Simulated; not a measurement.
**EuAl2Ge2**

The computed numbers are results of PBE+U (U_eff = 6 eV on Eu 4f), scalar-relativistic (collinear spin) in a plane-wave PAW code at 420 eV, 8×8×4 k-mesh, Gaussian smearing of 0.05 eV; PAW files: the program's generated set soft_2.

```
CELL_PARAMETERS angstrom
4.25372 0.00000 0.00000
-2.12686 3.68383 0.00000
0.00000 0.00000 7.32774
ATOMIC_POSITIONS crystal
Eu 0.00000 0.00000 0.00000
Al 0.33333 0.66667 0.62761
Al 0.66667 0.33333 0.37239
Ge 0.33333 0.66667 0.26726
Ge 0.66667 0.33333 0.73274
```

The chain of runs began from a measured cell (COD), expanded in volume.

Magnetic state: ferromagnetic, site spin moments Eu 6.90 μB.

The cell has space group P-3m1 (read at 0.01 Å). In it the stress is 0.00, 0.00, 0.00, 0.00, 0.00, 0.00 GPa and the largest force component 0.007 eV/Å. Each change below starts from this cell, without further relaxation. Stress is in GPa, positive in compression, in the order xx, yy, zz, yz, xz, xy; energies are counted from the cell above and are free energies with the smearing's entropy, which match forces and stress in a metal.

Q: One atom was moved along a Cartesian axis, and these forces appeared. Which atom, and about how far?
```
atom  Fx (eV/Å)      Fy      Fz
 Eu1     -0.151   0.000   0.000
 Al2      0.010  -0.001   0.006
 Al3      0.010   0.001  -0.006
 Ge4      0.066  -0.003   0.006
 Ge5      0.066   0.003  -0.006
```

A: Atom 1 (Eu) is moved by 0.05 Å along x; the energy changes by 3.8 meV per cell.

Q: What stress follows from an engineering strain of 3 % in xz, atoms carried along?

A: 0.09, 0.06, 0.05, -0.03, -1.12, 0.44 GPa; the energy changes by 11.9 meV per cell.
| atom | Fx (eV/Å) | Fy | Fz |
| --- | --- | --- | --- |
| Eu1 | 0.000 | 0.000 | 0.000 |
| Al2 | 0.098 | 0.005 | 0.005 |
| Al3 | -0.098 | -0.005 | -0.005 |
| Ge4 | 0.020 | 0.000 | 0.009 |
| Ge5 | -0.020 | 0.000 | -0.009 |
The change of the stress over the strain gives a clamped-atom stiffness of about 37 GPa for this component.
In a harmonic crystal the energy would rise by V(½Cε² − σ₀ε), with σ₀ the stress of the unstrained cell, = 12.0 meV, which matches.

Q: All atoms and the cell are disturbed at random:
```
CELL_PARAMETERS angstrom
4.20502 -0.00622 -0.04221
-2.10790 3.67502 0.03077
-0.07271 0.01922 7.28880
ATOMIC_POSITIONS crystal
Eu 0.99712 0.99128 0.99495
Al 0.34108 0.67099 0.62174
Al 0.65690 0.32430 0.37372
Ge 0.33714 0.68346 0.26770
Ge 0.66776 0.32997 0.74189
```
Give the energy change, the stress and the forces.

A: 74.1 meV per cell; stress 1.00, 1.66, 1.03, 0.07, 0.98, -0.41 GPa. Spin moments: Eu 6.87 μB.
| atom | Fx (eV/Å) | Fy | Fz |
| --- | --- | --- | --- |
| Eu1 | -0.026 | 0.137 | 0.174 |
| Al2 | -0.120 | -0.118 | 0.331 |
| Al3 | 0.071 | 0.557 | 0.128 |
| Ge4 | 0.039 | -0.655 | -0.148 |
| Ge5 | 0.037 | 0.079 | -0.485 |

These numbers lack spin–orbit coupling. The run wasn't fully tested for a lower electronic state. Site moments are of spin, integrated over atomic spheres. No antiparallel order was tried.

The Eu spin moment of 6.90 μB points to divalent Eu with a half-filled 4f shell, in line with the Zintl picture of Eu²⁺ between covalently bonded Al–Ge layers. It hardly changes in the disturbed cell, as expected of a localised shell. When Eu moves sideways, most of the balancing force falls on Ge rather than Al, because Ge is the more electronegative, anionic partner and faces the Eu layer. The largest forces in the random distortion, on Al3 and Ge4, are nearly opposite along y and push apart a shortened Al–Ge bond within the layer, which suggests that these stiff covalent contacts dominate the response there.

The xy stress produced by an xz strain is no sign of an error: trigonal symmetry allows these two shears to couple. The same strain leaves opposing forces on the paired Al and Ge atoms, so internal relaxation would lower the shear stiffness below the clamped value of 37 GPa. The restoring force on Eu tests only one displacement pattern and doesn't establish dynamical stability throughout the Brillouin zone.

Run times: 4 timed runs behind this (inputs of 5 atoms) needed 15 to 37 s of wall time each, on 4 threads of Intel Xeon Platinum 8488C (Sapphire Rapids). Launch command: `dft run input.yaml --threads 4 --pin off --max-ram 7168MiB --backend cpu --events-out ev --progress --plain --runs-dir out`. The hosts were shared, and the program was a development build.
